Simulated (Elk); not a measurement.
K: Kohn–Sham core eigenvalues

```xyz
2
Lattice="4.7624 0.0000 0.0000 -2.3812 4.1244 0.0000 0.0000 0.0000 7.8300" Properties=species:S:1:pos:R:3 pbc="T T T"
K     0.0000    2.7496    1.9575
K     2.3812    1.3748    5.8725
```

Atom numbers follow the list: K1, K2.

The conventional cell has a = 4.762 Å, b = 4.762 Å, c = 7.830 Å, α = 90.00°, β = 90.00°, γ = 120.00°.

Structure from Materials Project entry mp-1184755 (possibly hypothetical), not relaxed further.

Theory: DFT, PBE, all-electron APW+lo, Dirac cores, scalar-relativistic bands in Elk 11.2.3 with local patches.

Numerical set-up: a Γ-centred 8×8×5 k mesh, Fermi–Dirac smearing of 0.0544 eV, R·Kmax = 8 on the mean sphere radius, lmax = 10, no spin polarisation; local orbitals for empty d or f shells were added to the species files; no run of a second program bears this one out, and levels, gaps and moments can depend on Elk's basis and start.

Levels are Kohn–Sham eigenvalues in eV below the Fermi level. Cores are solved by the Dirac equation on point nuclei, without Breit or QED terms; the bands are scalar-relativistic. These are initial-state values: measured binding energies are usually larger (except deep s levels of the heaviest atoms), while splittings and shifts carry over better.

K1 (sphere radius 2.40 bohr, 17.57 e inside): 1s 3518.6, 2s 350.11, 2p1/2 278.75, 2p3/2 275.86

(1) What are the spin–orbit splittings of the core shells of K1?

Answers

(1) 2p 2.9 eV.

The Elk run behind this (2 atoms in its input) took 4.5 min of wall time on one thread of Arm Neoverse V1. Launch command: `OMP_NUM_THREADS=1 elk`. The host was shared, so the time is rough.
